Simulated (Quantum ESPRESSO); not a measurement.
The system is TaRu.

```
Ta Ru
1.0
     3.18700    0.00000    0.00000
     0.00000    3.18700    0.00000
     0.00000    0.00000    3.18700
Ta Ru
1 1
Direct
  0.50000 0.50000 0.50000
  0.00000 0.00000 0.00000
```

| Item | Value |
| --- | --- |
| Program | Quantum ESPRESSO 7.5 |
| Task | single point |
| Functional | PBEsol |
| Potentials or basis | GBRV 1.5 PBEsol |
| Cutoff | 762 eV |
| Density cutoff | 6095 eV |
| k mesh | 8 × 8 × 8 |
| Occupations | fermi-dirac, width 0.05 eV |
| Spin | no spin polarisation |

On this cell: pressure -11.0 GPa; largest force zero by symmetry; band gap on the k mesh none (metal or under the smearing width).

The same run follows on a disturbed copy (atoms moved at random, drawn with an rms of 0.05 Å):

```xyz
2
Lattice="3.1870 0.0000 0.0000 0.0000 3.1870 0.0000 0.0000 0.0000 3.1870" Properties=species:S:1:pos:R:3 pbc="T T T"
Ta    1.5433    1.5920    1.6157
Ru   -0.0075   -0.0529    0.0197
```

Problem. What changes?

Solution. The energy (extrapolated to zero smearing) moves by +3.7 meV/atom; pressure -10.7 GPa; largest force 0.231 eV/Å; band gap on the k mesh none (metal or under the smearing width).

Forces in eV/Å, atoms in the order of the input:
```
Ta   0.149 -0.176 -0.009
Ru  -0.149  0.176  0.009
```

Stress tensor (GPa, compression positive):
```
-10.75  -0.11   0.00
 -0.11 -10.87   0.01
  0.00   0.01 -10.49
```

Of two timed runs behind this (PBEsol single point; inputs of 2 atoms), the shorter took 17 s of wall time and the longer 61 s, on 2 MPI ranks of Arm Neoverse V2. Launch command of the longer: `OMP_NUM_THREADS=1 mpirun -n 2 pw.x -nk 2 -in pw.in > pw.out`. The hosts were shared with other jobs.
